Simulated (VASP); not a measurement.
**LiO: single point with PBE**

The system is LiO.

```
CELL_PARAMETERS angstrom
2.67161 0.00000 0.00000
0.00000 2.67161 0.00000
0.00000 0.00000 2.13188
ATOMIC_POSITIONS crystal
O 0.50258 0.48700 0.49423
Li 0.01446 0.01639 0.98202
```

The cell comes from a database or a generator and needn't be the stable form of this composition.

The cell isn't the ideal one: atoms moved at random, drawn with an rms of 0.05 Å.

* Program: VASP 6.6.1
* Task: single point
* Functional: PBE
* Potentials or basis: VASP PAW PBE potentials, release 64 (O, Li_sv)
* Cutoff: 520 eV
* k mesh: 10 × 10 × 12
* Occupations: fermi-dirac, width 0.05 eV
* Spin: no spin polarisation

```yaml
Largest_force: 0.128 eV/Å
Band_gap_on_the_k_mesh: none (metal or under the smearing width)
```

Forces on the atoms (eV/Å):
```
O    0.050  0.115 -0.026
Li  -0.050 -0.115  0.026
```

Levels at points of the mesh, in eV from the Fermi level:
| k point | band 1 | band 2 | band 3 | band 4 | band 5 | band 6 | band 7 | band 8 |
| --- | --- | --- | --- | --- | --- | --- | --- | --- |
| (0.00, 0.00, 0.00) | -43.83 | -18.36 | -1.33 | -1.31 | 1.83 | 8.51 | 14.69 | 19.01 |
| (0.50, 0.00, 0.00) | -43.79 | -17.83 | -4.62 | -0.72 | 2.05 | 9.45 | 14.12 | 16.18 |
| (0.00, 0.50, 0.00) | -43.79 | -17.83 | -4.62 | -0.72 | 2.05 | 9.42 | 14.33 | 15.96 |
| (0.50, 0.50, 0.00) | -43.76 | -17.04 | -4.53 | -4.52 | 2.21 | 11.23 | 14.33 | 14.55 |
| (0.00, 0.00, 0.50) | -43.62 | -15.97 | -5.38 | 0.24 | 0.24 | 8.62 | 16.46 | 18.57 |
| (0.50, 0.00, 0.50) | -43.59 | -15.28 | -5.06 | -2.95 | 0.55 | 12.32 | 12.94 | 15.38 |
| (0.00, 0.50, 0.50) | -43.59 | -15.28 | -5.05 | -2.93 | 0.55 | 12.29 | 12.84 | 15.51 |
| (0.50, 0.50, 0.50) | -43.57 | -14.73 | -4.18 | -1.80 | -1.78 | 9.04 | 10.46 | 10.49 |

Run time: 64 s on 1 thread of AMD EPYC 7R43 64-Core Processor (Zen 3) (shared host), peak memory 0.16 GiB.

Caveat: an odd number of electrons without spin polarisation forces a metal; a magnetic or distorted state may lie lower.
